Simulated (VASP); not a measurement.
## YbB6 under changes of volume

One of the cells (9.597 Å³/atom); the others are scaled copies at fixed shape and fractional positions:

```
CELL_PARAMETERS angstrom
4.06518 0.00000 0.00000
0.00000 4.06518 0.00000
0.00000 0.00000 4.06518
ATOMIC_POSITIONS crystal
Yb 0.00000 0.00000 0.00000
B 0.50000 0.50000 0.79996
B 0.50000 0.50000 0.20004
B 0.50000 0.79996 0.50000
B 0.79996 0.50000 0.50000
B 0.50000 0.20004 0.50000
B 0.20004 0.50000 0.50000
```

```yaml
Program: VASP 6.6.1
Functional: LDA
Potentials_or_basis: VASP PAW PBE potentials, release 64 (Yb, B)
Cutoff: 520 eV
k_mesh: 6 × 6 × 6
Occupations: gaussian, width 0.02 eV
Spin: collinear spin, ferromagnetic start
Starting_moments: "[1.0, 0.0, 0.0, 0.0, 0.0, 0.0, 0.0] μB"
```

```csv
volume (Å³/atom),energy over the lowest point (meV/atom),pressure (GPa),gap on the mesh (eV),largest force (eV/Å)
9.213,8.20,7.1,0.11,0.201
9.405,?,?,?,?
9.597,0.00,-0.2,0.10,0.003
9.789,2.28,-3.7,0.09,0.101
9.981,8.32,-6.2,0.08,0.189
```

What does the run at 9.405 Å³/atom give?

Energy over the lowest point 1.84 meV/atom; pressure 3.6 GPa; gap on the mesh 0.10 eV; largest force 0.095 eV/Å.

Worked out: A Birch-Murnaghan fit of order 2 (a polynomial in V^(-2/3)) to the other rows has its minimum at 9.58 Å³/atom with B0 = V·E''(V) = 173 GPa at fixed shape and positions, which overstates the stiffness. It gives 1.82 meV/atom at 9.405 Å³/atom, against the run's 1.84, and -dE/dV = 3.4 GPa, against 3.6.

Energies are extrapolated to zero smearing.

Caveats: the PAW data sets were made with another functional, which shifts forces and pressure a little; spin-orbit coupling is left out, which moves the levels of the heavy elements; without U or exact exchange the f levels are misplaced, which can close gaps and shift moments and volumes.

A mesh can miss the band edges.

Time and hardware: 5 timed runs behind this (LDA equation of state; inputs of 7 atoms) took 50 to 81 s of wall time each (median 65 s), on 4 MPI ranks of Intel Xeon Platinum 8259CL (Skylake/Cascade Lake). Launch command: `mpirun -np 4 vasp_std > vasp.out`. The hosts were shared with other jobs.
